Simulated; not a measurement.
# What holds solid C6H6BrN together

The calculation used DFT PBE+D3(BJ), scalar-relativistic, plane waves, PAW.

Settings: cutoff 420 eV, Γ-centred mesh 4×4×4 on the computed 28-atom cell, Gaussian smearing of 0.02 eV; no spin polarisation.

Relaxed primitive cell: a = 6.11 Å, b = 6.57 Å, c = 7.87 Å, α = 90.00°, β = 92.56°, γ = 90.00°.

The relaxed cell holds 2 C6H6BrN at 157.7 Å³ each. Per molecule the crystal lies 0.8298 eV below the molecule frozen in its crystal shape, and that shape lies 0.0038 eV above the relaxed free molecule.

Q: Put the lattice energy together, estimate the enthalpy of sublimation and the cohesive energy density, and say what binds the crystal.

A: E_latt = −0.8298 + 0.0038 = -0.8260 eV = -79.7 kJ/mol: the molecule pays 0.5 % of its binding as strain. For rigid molecules with classical lattice modes the gas has 3 RT of translation and rotation plus RT of pV, the crystal 6 RT in its lattice modes, so ΔH_sub ≈ −E_latt − 2RT = 79.7 − 5.0 = 74.7 kJ/mol at 298 K (a solid that melts lower is measured colder, with a smaller RT term). The cohesive energy density is −E_latt per molar volume, 79.7 kJ/mol / 95.0 cm³/mol = 839 MPa, and its root, 29 MPa^½, is the solid's counterpart of a solubility parameter (the liquid's is smaller). The D3 term adds -0.762 eV between molecules, 92 % of the binding at this geometry: the functional alone binds little or not at all here. The share depends on the functional that the correction is paired with. The Kohn–Sham gap is 4.03 eV in the free molecule, 4.02 eV in the molecule frozen in its crystal shape and 3.71 eV on the crystal's mesh. From the frozen molecule to the crystal it shows a narrowing, by band width and the neighbours' field; the polarisation that lowers true ionisation gaps in solids isn't in these levels.

Quantum lattice modes, thermal expansion and changes of the internal vibrations are left out, each worth up to a few kJ/mol.

Cost: 3 runs of about 7.9 core-minutes in all, on Arm Neoverse V1 (shared hosts).

The crystal is held together by many weak contacts between molecules that stay almost intact: packing costs only 0.0038 eV in strain, as expected where stiff covalent bonds meet soft intermolecular forces. The large D3 share fits the polarisable π electrons and bromine, whose correlated charge fluctuations attract at distances where a semilocal functional has little to offer. It doesn't follow that electrostatics is negligible. The small remainder is a net value, in which electrostatic and induction attraction can be largely cancelled by Pauli repulsion between the closed shells, so 92 % is not the dispersion share of the attractive forces alone.

The gap hardly responds to the change in molecular shape, which places its narrowing to 3.71 eV in the crystal surroundings rather than in distortion. This is compatible with weak overlap between molecular orbitals and doesn't imply covalent bonding between molecules. Whether particular hydrogen or halogen bonds steer the packing can't be read from these totals; that would need the contact geometry and an energy decomposition.
